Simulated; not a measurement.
**Two states of SiNi$_{2}$O$_{4}$**

```
Ni Si O
1.0
     0.00000    3.99295    3.99295
     3.99295    0.00000    3.99295
     3.99295    3.99295    0.00000
Ni Si O
4 2 8
Direct
  0.62500 0.62500 0.62500
  0.12500 0.62500 0.62500
  0.62500 0.62500 0.12500
  0.62500 0.12500 0.62500
  0.00000 0.00000 0.00000
  0.25000 0.25000 0.25000
  0.36860 0.36860 0.36860
  0.35580 0.88140 0.88140
  0.36860 0.36860 0.89420
  0.88140 0.35580 0.88140
  0.89420 0.36860 0.36860
  0.88140 0.88140 0.88140
  0.36860 0.89420 0.36860
  0.88140 0.88140 0.35580
```

Level: PBE, with U_eff = 5.09 eV on Ni d (atomic projectors); 420 eV; 5×5×5 Γ-centred mesh; fermi-dirac occupations (width 0.1 eV); the program, fixed geometry.

State A: Ni1 up, Ni2 up, Ni3 up, Ni4 down (collinear spin). State B: Ni1 up, Ni2 up, Ni3 up, Ni4 up (collinear spin).

Problem. Which state is lower, and how do they differ?

Solution. State B is lower by 1.6 meV an atom at zero smearing.

```json
{"state": "A", "free energy (meV/atom)": "1.6", "largest moment in a small sphere (μB)": "1.67", "net moment (μB/cell)": "4.00", "gap on mesh (eV)": "2.54", "pressure (GPa)": "15.6", "largest force (eV/Å)": "0.28"}
{"state": "B", "free energy (meV/atom)": "0.0", "largest moment in a small sphere (μB)": "1.66", "net moment (μB/cell)": "8.00", "gap on mesh (eV)": "2.55", "pressure (GPa)": "15.6", "largest force (eV/Å)": "0.27"}
```

Origin: a database entry at a rescaled volume. Caveats: atoms or cell far from equilibrium; gaps of Fe, Co and Ni magnets come out low on these datasets; an odd or shifted mesh can miss the band edges, so this level's true gap may be smaller.

Cost: of two timed runs behind this (inputs of 14 atoms), the shorter needed 80 s of wall time and the longer 3.6 min, on 2 threads (processor not recorded). The program was a development build.
